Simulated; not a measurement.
Notes on TaSnS$_{2}$

```
Ta S Sn
1.0
     1.67504    2.90125    0.00000
    -1.67504    2.90125    0.00000
     0.00000    0.00000   17.67475
Ta S Sn
2 4 2
Direct
  0.33330 0.33340 0.25000
  0.66660 0.66670 0.75000
  0.00000 0.00000 0.16000
  0.00000 0.00000 0.66000
  0.00000 0.00000 0.34000
  0.00000 0.00000 0.84000
  0.00000 0.00000 0.00000
  0.00000 0.00000 0.50000
```

Single point with PBE, no spin polarisation. Cutoff 420 eV, PAW datasets, 12×12×2 Γ-centred k mesh, fermi-dirac filling (width 0.1 eV).

Q: Where is the largest force?

A: The largest is on S3 (and as large on other atoms): 0.56 eV/Å, components (0.00, 0.00, 0.56). It makes 51° with the line to a nearest neighbour, Ta1 at 2.50 Å.

Q: Describe some of the short contacts.

A: Ta–S at 2.50 Å: least valence density 0.49 e/Å³ and ELF 0.31 there. S–Sn at 2.83 Å: least valence density 0.26 e/Å³ and ELF 0.30 there. Both are smooth PAW fields, read partly inside the augmentation spheres.

Q: What happens at the Fermi level?

A: It is a metal, with about 2.8 states/eV a cell as the mean within 0.25 eV of the Fermi level, mostly Ta d (45 %), Sn p (29 %) and S p (13 %).

Q: Is the cell too large or too small?

A: The pressure is -1.9 GPa (compression positive), so with the atoms held at these fractions the cell would first shrink.

Origin: a database entry at a rescaled volume. 

Run time: the run behind this (8 atoms in its input) needed 84 s on one thread (processor not recorded). The program was a development build.
